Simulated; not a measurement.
## Ba: the effect of target pressure

Ba:

```
Ba
1.0
    -2.50650    2.50650    2.50650
     2.50650   -2.50650    2.50650
     2.50650    2.50650   -2.50650
Ba
1
Cartesian
  0.0000 0.0000 0.0000
```

Alike in all runs:

```yaml
Program: an electronic-structure code
Task: relaxation of cell and atoms
Functional: r2SCAN
Potentials_or_basis: built-in PAW
Cutoff: "500 eV (not typed: the program's choice for these potentials)"
k_mesh: 8 × 8 × 8
Occupations: fermi-dirac, width 0.05 eV
Spin: no spin polarisation
```

Each run relaxes the cell or the atoms first.

Task: One run gave: relaxed volume 54.29 Å³/atom. Which target pressure did it use?
A. 30 GPa
B. 0 GPa
C. 2 GPa
D. 5 GPa
E. 10 GPa

Result: C.

| target pressure | relaxed volume (Å³/atom) |
| --- | --- |
| 0 GPa | 64.72 |
| 2 GPa | 54.29 |
| 5 GPa | 44.97 |
| 10 GPa | 36.43 |
| 20 GPa | 28.59 |
| 30 GPa | 24.24 |

Caveats: the plane-wave basis is chosen anew once the cell has moved, so the energies of steps on either side of that aren't comparable; the PAW data sets come from PBE, with cores solved anew for the run's functional, which leaves a small shift of forces and pressure; the volume moved by over 15 % (some runs).

Timing: 6 timed runs behind this (r2SCAN cell relaxation) took 6.7 to 16 s of wall time each (median 9.7 s), on 2 threads of Arm Neoverse V2. Launch command: `dft run input.yaml --threads 2 --pin off --max-ram 5632MiB --backend cpu --events-out ev --progress --plain --runs-dir out`. The hosts were shared, and the program was a development build.
